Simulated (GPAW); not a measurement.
# Os (P6_3/mmc) in GPAW: notebook, part 2 of 2

GPAW 26.7.0. The steps go on from the part before.

## 3. Single point, PBE

Input file run.py:

```python
from ase.dft.bandgap import bandgap
from ase.io import read, write
from ase.units import Bohr, GPa
from gpaw import GPAW, PW
from gpaw.elf import elf_from_dft_calculation

atoms = read('POSCAR')

calc = GPAW(mode=PW(600),
            xc='PBE',
            kpts={'size': (11, 11, 6), 'gamma': True},
            occupations={'name': 'methfessel-paxton', 'order': 0, 'width': 0.027000000000000003},
            nbands=27,
            convergence={'density': 1e-05, 'energy': 1e-05},
            maxiter=150,
            txt='gpaw.txt')
atoms.calc = calc
energy = atoms.get_potential_energy()
forces = atoms.get_forces()
stress = atoms.get_stress()
calc.write('gs.gpw')
write('result.traj', atoms)
print(f'Energy: {energy:.6f} eV')
print('Forces (eV/A):')
print(forces.round(4))
print('Stress (GPa):', (stress / GPa).round(3))
print('Fermi level:', round(calc.get_fermi_level(), 4), 'eV')
print(f'Gap: {bandgap(calc)[0]:.4f} eV, direct: {bandgap(calc, direct=True)[0]:.4f} eV')

# fields on the real-space grid
write('density.cube', atoms, data=calc.get_pseudo_density() * Bohr**3)
write('potential.cube', atoms, data=calc.get_electrostatic_potential())
write('elf.cube', atoms, data=elf_from_dft_calculation(calc).data)
```

Input file POSCAR:

```
Os
1.0
    2.7341000000      0.0000000000      0.0000000000
   -1.3670500000      2.3678000565      0.0000000000
    0.0000000000      0.0000000000      4.3197000000
Os
2
Direct
    0.6666666667      0.3333333333      0.7500000000
    0.3333333333      0.6666666667      0.2500000000
```

Potentials or basis: GPAW PAW data sets (gpaw-data 1.2.1), pw.

Run with:

```bash
OMP_NUM_THREADS=1 python run.py
```

gpaw.txt:

```text
__  _  _
 | _ |_)|_||  |
 |__||  | ||/\| - 26.7.0

Input parameters:
  mode=PW(ecut=600.0),
  convergence={'density': 1e-05, 'energy': 1e-05},
  kpts=MonkhorstPack(size=(11, 11, 6), gamma=True),
  maxiter=150,
  nbands=27,
  occupations=Occupations(name='methfessel-paxton', order=0, width=0.027000000000000003),
  xc=XC(name='PBE')

Diagonalizing LCAO Hamiltonian
Converting LCAO to pw mode

          Os

        Os

Atoms  # Å, Bohr magnetons
|   | symbol |         x |        y |        z |    initial magnetic moments |
|---|--------|-----------|----------|----------|-----------------------------|
| 0 |     Os |  1.367050 | 0.789267 | 3.239775 | ( 0.0000,  0.0000,  0.0000) |
| 1 |     Os | -0.000000 | 1.578533 | 1.079925 | ( 0.0000,  0.0000,  0.0000) |

Unit cell  # Å
| periodic |         x |        y |        z |  lengths |     angles |
|----------|-----------|----------|----------|----------|------------|
|      yes |  2.734100 | 0.000000 | 0.000000 | 2.734100 |  90.000000 |
|      yes | -1.367050 | 2.367800 | 0.000000 | 2.734100 |  90.000000 |
[... 143 lines left out ...]

Energy contributions:
  Kinetic:           8.666806
  Coulomb:         -10.118633
  Zero:             -0.368752
  External:          0.000000
  Xc:              -20.556071
  Entropy:          -0.000495
  Spinorbit:         0.000000
  ----------------------------
  Free energy:     -22.377145
  Extrapolated:    -22.376898

dipole moment: (-0.000001, -0.000001, -0.000002)  # |e|*Ang

Fermi level: 15.739
Eigenvalues  # (at kpt = [0.000, 0.000, 0.000])
| band index |      eig [eV] | occ [0-2] |
|------------|---------------|-----------|
|          0 |       -30.915 |     2.000 |
|        ... |               |           |
|          7 |         8.060 |     2.000 |
|          8 |        12.758 |     2.000 |
|          9 |        12.758 |     2.000 |
|         10 |        13.006 |     2.000 |
|         11 |        13.597 |     2.000 |
|         12 |        13.597 |     2.000 |
[... 8 lines left out ...]
|         21 |        33.220 |     0.000 |
|         22 |        37.505 |     0.000 |
|        ... |               |           |
|         26 |        38.907 |     0.000 |

No gap
No difference between direct/indirect transitions

Forces  # eV/Ang
|        x |       y |        z |
|----------|---------|----------|
| -0.00000 | 0.00000 |  0.00001 |  # Os   0
|  0.00000 | 0.00000 | -0.00001 |  # Os   1

Stress tensor  # eV/Ang^3
|         x |         y |         z |
|-----------|-----------|-----------|
| -0.039184 |  0.000000 |  0.000000 |
|  0.000000 | -0.039184 | -0.000000 |
|  0.000000 | -0.000000 | -0.041486 |

# Writing to gs.gpw (mode='')
```

Run time: 37 s. Hardware: 1 thread of Arm Neoverse V1, shared host; peak memory 0.18 GiB.

What came out:

```yaml
Free_energy: -22.3771 eV
Pressure: 6.4 GPa
Band_gap_on_the_k_mesh: none (metal or under the smearing width)
```

Levels at points of the mesh, in eV from the Fermi level:
```csv
k point,band 10,band 11,band 12,band 13,band 14,band 15,band 16,band 17,band 18,band 19
"(0.00, 0.00, 0.00)",-2.98,-2.73,-2.14,-2.14,-1.50,-1.50,0.08,1.75,1.75,9.15
"(0.00, 0.00, 0.50)",-3.51,-3.17,-3.17,-3.17,-3.17,0.97,0.97,0.97,0.97,13.35
```

The run has no spin-orbit coupling, so splittings on Os are missing.

## 4. Single point, PBE

Input file run.py:

```python
from ase.dft.bandgap import bandgap
from ase.io import read, write
from ase.units import GPa
from gpaw import GPAW, PW

atoms = read('Os.xyz')

calc = GPAW(mode=PW(600),
            xc='PBE',
            kpts={'size': (11, 11, 6), 'gamma': True},
            occupations={'name': 'methfessel-paxton', 'order': 0, 'width': 0.028000000000000004},
            nbands=27,
            convergence={'density': 1e-05, 'energy': 1e-05},
            maxiter=150,
            txt='gpaw.txt')
atoms.calc = calc
energy = atoms.get_potential_energy()
forces = atoms.get_forces()
stress = atoms.get_stress()
calc.write('gs.gpw')
write('result.traj', atoms)
print(f'Energy: {energy:.6f} eV')
print('Forces (eV/A):')
print(forces.round(4))
print('Stress (GPa):', (stress / GPa).round(3))
print('Fermi level:', round(calc.get_fermi_level(), 4), 'eV')
print(f'Gap: {bandgap(calc)[0]:.4f} eV, direct: {bandgap(calc, direct=True)[0]:.4f} eV')
```

Input file Os.xyz:

```xyz
2
Lattice="2.7341000000 0.0000000000 0.0000000000 -1.3670500000 2.3678000565 0.0000000000 0.0000000000 0.0000000000 4.3197000000" Properties=species:S:1:pos:R:3 pbc="T T T"
Os     1.3670500001      0.7892666854      3.2397750000
Os    -0.0000000001      1.5785333711      1.0799250000
```

Run with:

```bash
OMP_NUM_THREADS=1 python run.py
```

Wall time 37 s (1 thread of Arm Neoverse V1, shared host); peak memory 0.17 GiB.

It converged, with:

```
Free energy            : -22.3772 eV
Pressure               : 6.4 GPa
Band gap on the k mesh : none (metal or under the smearing width)
```

Stress tensor (GPa, compression positive):
```
6.28 0.00 0.00
0.00 6.28 0.00
0.00 0.00 6.65
```

Levels at points of the mesh, in eV from the Fermi level:
| k point | band 10 | band 11 | band 12 | band 13 | band 14 | band 15 | band 16 | band 17 | band 18 | band 19 |
| --- | --- | --- | --- | --- | --- | --- | --- | --- | --- | --- |
| (0.00, 0.00, 0.00) | -2.98 | -2.73 | -2.14 | -2.14 | -1.50 | -1.50 | 0.08 | 1.75 | 1.75 | 9.15 |
| (0.00, 0.00, 0.50) | -3.51 | -3.17 | -3.17 | -3.17 | -3.17 | 0.97 | 0.97 | 0.97 | 0.97 | 13.35 |

Spin-orbit coupling is left out, which matters for the levels of Os.

## 5. Overview

| task | level | potentials or basis | cell | smearing | eigensolver | optimizer | fmax | max steps | convergence | gap on the mesh (eV) | pressure (GPa) |
| --- | --- | --- | --- | --- | --- | --- | --- | --- | --- | --- | --- |
| relaxation of cell and atoms | BLYP+D4 | PAW data sets generated in the run's folder for this functional, pw | relaxed | fermi-dirac 0.05 eV | davidson | FIRE | 0.02 eV/Å | 60 | density=1e-05 forces=0.0001 | none | 0.1 |
| single point | PBE | GPAW PAW data sets (gpaw-data 1.2.1), pw | as given | gaussian 0.027 eV | - | - | - | - | - | none | 6.4 |
| single point | PBE | GPAW PAW data sets (gpaw-data 1.2.1), pw | as given | gaussian 0.028 eV | - | - | - | - | - | none | 6.4 |

Alike in all rows: no spin polarisation; k mesh 11 × 11 × 6; cutoff (eV) 600.

Caveats: the real-space grid changes only in steps as the cell moves (some runs); pairwise dispersion overbinds metals, which lowers pressure and volume (some runs).

Absolute energies hang on the potentials; compare differences alone.
